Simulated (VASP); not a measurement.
Here is a VASP 6.6.1 calculation.

Contents of INCAR:

```
ALGO = Normal
EDIFF = 1E-7
ENCUT = 520
GGA = CA
ISIF = 2
ISMEAR = 0
ISPIN = 2
LASPH = T
LCHARG = F
LDAU = T
LDAUJ = 0 0
LDAUL = 3 -1
LDAUPRINT = 1
LDAUTYPE = 2
LDAUU = 8 0
LMAXMIX = 6
LORBIT = 11
LREAL = F
LWAVE = F
MAGMOM = 6.16 0.27 0.27
NBANDS = 26
NELM = 150
PREC = Accurate
SIGMA = 0.05
```

File KPOINTS:

```
k-points
0
Gamma
  6 6 6
```

Contents of POSCAR:

```
TbO2
1.0
    0.0000000000      2.6100033800      2.6100033800
    2.6100033800      0.0000000000      2.6100033800
    2.6100033800      2.6100033800      0.0000000000
Tb O
1 2
Direct
    0.0000000000      0.0000000000      0.0000000000
    0.2500000000      0.2500000000      0.2500000000
    0.7500000000      0.7500000000      0.7500000000
```

Potentials or basis: VASP PAW PBE potentials, release 64 (Tb, O).

Command:

```sh
$ cat potpaw_PBE.64/Tb/POTCAR potpaw_PBE.64/O/POTCAR > POTCAR
$ mpirun -np 1 vasp_std > vasp.out
```

Q: Predict the net moment.

A: 6.88 μB per cell.

Q: What does it give for the band gap on the k mesh?

A: None (metal or under the smearing width).

Eigenvalues of the final occupation matrices:
```
    site  spin  trace                         eigenvalues
site 1 f     1   7.01  1.00 1.00 1.00 1.00 1.00 1.00 1.01
site 1 f     2   0.77  0.01 0.01 0.01 0.02 0.02 0.02 0.69
```

Caveat: the magnetic or orbital state may not be the lowest; spin-orbit coupling is left out, which moves the levels of the heavy elements. The state reached can hang on the start; a lower one may exist.

**Measured values to compare with.**

From “Strengths of covalent bonds in LnO2 determined from O K-edge XANES spectra using a Hubbard model”, 2023, pmc:10646950, for a powder of TbO2: band gap 2 ± 0.05 eV (optical).

Against the measured gap of TbO2, 2 eV (optical; powder; “Strengths of covalent bonds in LnO2 determined from O K-edge XANES spectra using a Hubbard model”, 2023, pmc:10646950), the calculated 0.00 eV is off by -2.00 eV. So large a miss can be the level of theory's own, or it may mean another phase, state or a wrong row. Spin-orbit coupling on Tb is left out. The value is that of LDA+U on a finite k mesh, which can miss the band edges, without temperature or zero-point motion. The run's magnetic order (collinear spin, twin_end start) needn't be the measured crystal's. The cell is a database's relaxed one, not the measured one, which moves gaps too.

Time and hardware: the LDA+U single point behind this (3 atoms in its input) took 2.3 min of wall time on one MPI rank of Intel Xeon 6975P-C (Granite Rapids). The host was shared with other jobs.
